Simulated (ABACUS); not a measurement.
TlCl:

```
CELL_PARAMETERS angstrom
3.83400 0.00000 0.00000
0.00000 3.83400 0.00000
0.00000 0.00000 3.83400
ATOMIC_POSITIONS crystal
Tl 0.00000 0.00000 0.00000
Cl 0.50000 0.50000 0.50000
```

Base run:

| Property | Result |
| --- | --- |
| Program | ABACUS 3.10.1 |
| Functional | PBE |
| Potentials or basis | PseudoDojo NC SR 0.4.1 PBE standard |
| Cutoff | 1361 eV |
| Density cutoff | 5442 eV |
| Basis | TZDP LCAO (the cutoffs set its grid) |
| k mesh | 6 × 6 × 6 |
| Occupations | fermi-dirac, width 0.05 eV |
| Spin | no spin polarisation |

Its results: band gap on the k mesh 2.09 eV, direct; pressure 1.4 GPa.

The run is repeated on the same cell with these changes: k mesh from 6 × 6 × 6 to 7 × 7 × 7. What comes out?

Band gap on the k mesh 2.54 eV, direct; pressure 1.4 GPa.

Caveats: the atomic orbitals were generated for these runs and aren't a published set; spin-orbit coupling is left out, which as a rule narrows the gap of such compounds by several tenths of an eV; the basis of atomic orbitals isn't converged, which shifts pressures, moduli and gaps; an odd mesh through Γ misses points on the zone boundary, where band edges often lie (some runs).

Wall times with 2 atoms in the input: PBE band structure, 3.8 s on 4 MPI ranks of AMD EPYC 9R45 (Zen 5); PBE single point, 5.7 s on 4 MPI ranks of Intel Xeon at 2.6 GHz (Ice Lake). Launch command: `OMP_NUM_THREADS=1 mpirun -np 4 abacus > log`. This isn't a like-for-like benchmark. The hosts were shared with other jobs.
